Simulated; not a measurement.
ScB2: pressure against volume

ScB2, P6/mmm, a = 3.126 Å, c = 3.484 Å. The structure is a COD entry; whether it is the stable form wasn't checked. The program: PBEsol, PAW, 420 eV, Γ-centred 18×18×12 mesh on 3 atoms, Gaussian smearing 0.10 eV; no spin polarisation. Shape and atoms are relaxed at each volume; pressure is positive in compression.

```tsv
V (Å³/atom)	P (GPa)
9.238	13.86
9.532	6.43
9.827	0.00
10.122	-5.56
10.417	?
```

**Question.** Take V0 = 9.827 Å³/atom, fit the third-order Birch–Murnaghan form to the other rows, and predict the missing pressure.

**Answer.** With the Eulerian strain f = ½[(V0/V)^(2/3) − 1] and y = P/[3f(1 + 2f)^(5/2)], the form is the line y = B0 + 1.5 B0 (B0′ − 4) f. Rows (f, y): 0.02103, 198.2; 0.01026, 198.6; -0.00976, 199.5. Means f = 0.007177, y = 198.77; Σ(Δf)² = 0.0004883, ΣΔfΔy = -0.02078; the slope is their ratio. y = 199.1 − 42.57 f GPa, so B0 = 199.1 GPa and B0′ = 4 + 2 × (-42.57)/(3 × 199.1) = 3.86. At V = 10.417, f = -0.01906, y = 199.91 and P = -10.37 GPa. The run gave -10.37 GPa, the same to the digits shown. The form still works here, 33 % of the fitted range beyond its end.

Wall-clock times with 3 atoms in the input, where recorded: PBEsol fixed-volume relaxation (4 runs), 48 to 56 s each; PBEsol cell relaxation, 96 s. They ran on one thread of AMD EPYC 7571. The times give a sense of scale, and aren't a controlled comparison. The hosts were shared, and the program was a development build.
